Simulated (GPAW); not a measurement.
Runs of GPAW 26.7.0 on Ir. The typed cell holds 1 atom: a = 2.542 Å, b = 2.611 Å, c = 2.995 Å, α = 58.28°, β = 61.38°, γ = 59.90°. This isn't the form of Ir at room conditions, which is fcc.

| task | level | potentials or basis | spin | cell | k mesh | cutoff (eV) | maxiter | band path | band points | spin axis theta (degrees) | spin axis phi (degrees) | other keys | mesh quality | gap on the mesh (eV) | pressure (GPa) |
| --- | --- | --- | --- | --- | --- | --- | --- | --- | --- | --- | --- | --- | --- | --- | --- |
| band structure | r2SCAN | GPAW PAW data sets (gpaw-data 1.2.1), pw | SOC, no magnetisation | cell sheared at random, sigma 0.1, atoms nudged by 0.01 Å | 8 × 8 × 7 | 600 | 150 | XGY,LGZ,NGM,RG | 60 | 0 | 0 | - | coarse | - | (a) |
| single point | RPBE | the program's PAW data sets (release 1.2.1) made for this functional, pw | off | cell sheared at random, sigma 0.1, atoms nudged by 0.01 Å | 9 × 9 × 8 | 600 | 150 | - | - | - | - | - | not flagged | none | 32.2 |
| single point | LDA | the program's PAW data sets (release 1.2.1) made for this functional, other valence, pw | off | cell sheared at random, sigma 0.1, atoms nudged by 0.01 Å | 10 × 10 × 9 | 500 | 120 | - | - | - | - | - | not flagged | none | 17.3 |
| relaxation of cell and atoms | BLYP+D3(BJ) | PAW data sets generated in the run's folder for this functional, pw | off | relaxed to 2 GPa from: cell sheared at random, sigma 0.1, atoms nudged by 0.01 Å | 8 × 8 × 7 | 600 | 150 | - | - | - | - | - | coarse | none | 2.0 |
| energy-loss spectrum | LDA | the program's PAW data sets (release 1.2.1) made for this functional, other valence, pw | off | cell sheared at random, sigma 0.1, atoms nudged by 0.01 Å | 10 × 10 × 9 | 500 | 60 | - | - | - | - | several, not listed | coarse | none | - |

Alike in all rows: smearing fermi-dirac 0.05 eV.

Question: Fill in the values left out.

Answer: (a) 21.1.

Caveats: some runs use coarse meshes; so large a pressure means that the cell lies far from this level's equilibrium, or that cutoff or potentials fall short (some runs); spin-orbit coupling was added after a scalar SCF, so levels and gaps hold it while energy, forces, pressure and moments don't (some runs); this program's spin-orbit splittings come out too wide for heavy elements (some runs); the potentials were made for another functional, which shifts forces and pressure (some runs); the pressure on the cell as given is tens of GPa (some runs); the cutoff is short for stress and forces, so pressures can be off by a GPa or more (some runs); the real-space grid changes only in steps as the cell moves (some runs).

A k mesh can miss the band edges, and rows without SOC leave out spin-orbit coupling on Ir.

A gap of «none» marks a metal or a gap under the smearing width.

The runs don't all hold the same shells in valence.

Run times: 5 timed runs behind this took 36 s to 3.4 min of wall time each (median 65 s), on one thread of Arm Neoverse V1. For example: LDA single point, 36 s; RPBE single point, 46 s; r2SCAN band structure, 2.5 min; BLYP+D3(BJ) cell relaxation, 3.4 min. This isn't a like-for-like benchmark. The hosts were shared, so the times are rough.
